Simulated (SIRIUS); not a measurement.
Runs of SIRIUS 7.12.0 on CdI2. Symmetry: P-3m1, No. 164, trigonal system. Conventional cell: a = 4.244 Å, b = 4.244 Å, c = 6.859 Å, α = 90.00°, β = 90.00°, γ = 120.00°. I (site symmetry 3m) is surrounded by 3 Cd at 2.99 Å. Around Cd (site symmetry -3m) lie 6 I at 2.99 Å. 

```csv
task,level,reference energy of the basis,start of the SCF,gap on the mesh (eV),largest force (eV/Å)
band structure,LDA,0.09 Ha,LDA density,2.21,0.23
band structure,PBEsol,0.09 Ha,LDA density,2.34,0.10
band structure,PBE,0.09 Ha,LDA density,(a),0.10
single point,PBEsol,0.09 Ha,LDA density,2.34,0.10
```

Alike in all rows: potentials or basis all-electron FP-LAPW, apw+lo standard; no spin polarisation; cell as given; k mesh 7 × 7 × 4; cutoff (eV) 149; smearing fermi-dirac 0.05 eV.

Question: Fill in the values left out.

Answer: (a) 2.41.

Caveats: spin-orbit coupling is left out, which moves the levels of the heavy elements; an odd mesh through Γ misses points on the zone boundary, where band edges often lie (some runs).

A k mesh can miss the band edges, and the runs leave out spin-orbit coupling on Cd, I.

Wall times with 3 atoms in the input: PBEsol single point, 2.3 min; LDA band structure, 2.7 min; PBEsol band structure, 2.8 min; PBE band structure, 3 min. They ran on one thread of Arm Neoverse V2. The times give a sense of scale, and aren't a controlled comparison. The hosts were shared with other jobs, which can slow a run.
